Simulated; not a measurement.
**EuS: single point with PBE**

**The experiment to reproduce.**

From “Crystal-field mediated electronic transitions of EuS up to 35 GPa”, 2022, pmc:8786971, for a powder of EuS at 300 K: band gap 1.72 eV (optical).

EuS:

```
Eu S
1.0
     0.00000    2.97850    2.97850
     2.97850    0.00000    2.97850
     2.97850    2.97850    0.00000
Eu S
1 1
Cartesian
  0.0000 0.0000 0.0000
  2.9785 2.9785 2.9785
```

```
Program             : unnamed code
Task                : single point
Functional          : PBE
Potentials or basis : built-in PAW
Cutoff              : 420 eV (not typed: the program's choice for these potentials)
k mesh              : 8 × 8 × 8
Occupations         : gaussian, width 0.011 eV
Spin                : collinear spin, ferromagnetic start
Starting moments    : [7.0, 0.0] μB
```

The pressure is -2.5 GPa. The band gap on the k mesh is none (metal or under the smearing width). The net moment is 6.99 μB per cell. The absolute moment is 7.12 μB per cell and the site moments are Eu +6.76; S -0.06 μB.

Levels at points of the mesh, in eV from the Fermi level:
Spin up:
| k point | band 12 | band 13 | band 14 | band 15 | band 16 | band 17 | band 18 | band 19 |
| --- | --- | --- | --- | --- | --- | --- | --- | --- |
| (0.00, 0.00, 0.00) | -0.21 | 0.10 | 0.10 | 0.10 | 0.88 | 1.15 | 1.15 | 1.15 |
| (0.00, 0.00, -0.50) | -0.25 | -0.25 | -0.22 | -0.21 | 3.00 | 3.29 | 3.71 | 3.71 |
| (0.00, -0.50, -0.50) | -0.27 | -0.27 | -0.23 | -0.05 | -0.05 | 3.15 | 3.31 | 4.58 |
Spin down:
| k point | band 6 | band 7 | band 8 | band 9 | band 10 | band 11 |
| --- | --- | --- | --- | --- | --- | --- |
| (0.00, 0.00, 0.00) | -2.56 | -2.56 | -2.56 | 1.49 | 1.91 | 1.91 |
| (0.00, 0.00, -0.50) | -5.07 | -3.69 | -3.69 | 2.89 | 4.05 | 4.05 |
| (0.00, -0.50, -0.50) | -3.69 | -2.91 | -2.91 | -0.08 | 3.99 | 4.03 |

It took 2.9 s on 2 threads of Arm Neoverse V2, with other jobs on the host, peak memory 0.37 GiB.

Against the measured gap of EuS, 1.72 eV (optical; 300 K; powder; “Crystal-field mediated electronic transitions of EuS up to 35 GPa”, 2022, pmc:8786971), the calculated 0.00 eV is off by -1.72 eV. So large a miss can be the level of theory's own, or it may mean another phase, state or a wrong row. Spin-orbit coupling on Eu is left out. The value is that of PBE on a finite k mesh, which can miss the band edges, without temperature or zero-point motion. Semilocal functionals fall short of measured gaps as a rule. The run's magnetic order (collinear spin, ferromagnetic start) needn't be the measured crystal's.

Caveat: spin-orbit coupling is left out, which moves the levels of the heavy elements; a cell with one magnetic atom can't hold antiferromagnetic order, which such compounds often take; without U or exact exchange the f levels are misplaced, which can close gaps and shift moments and volumes. The state reached can hang on the start; a lower one may exist.
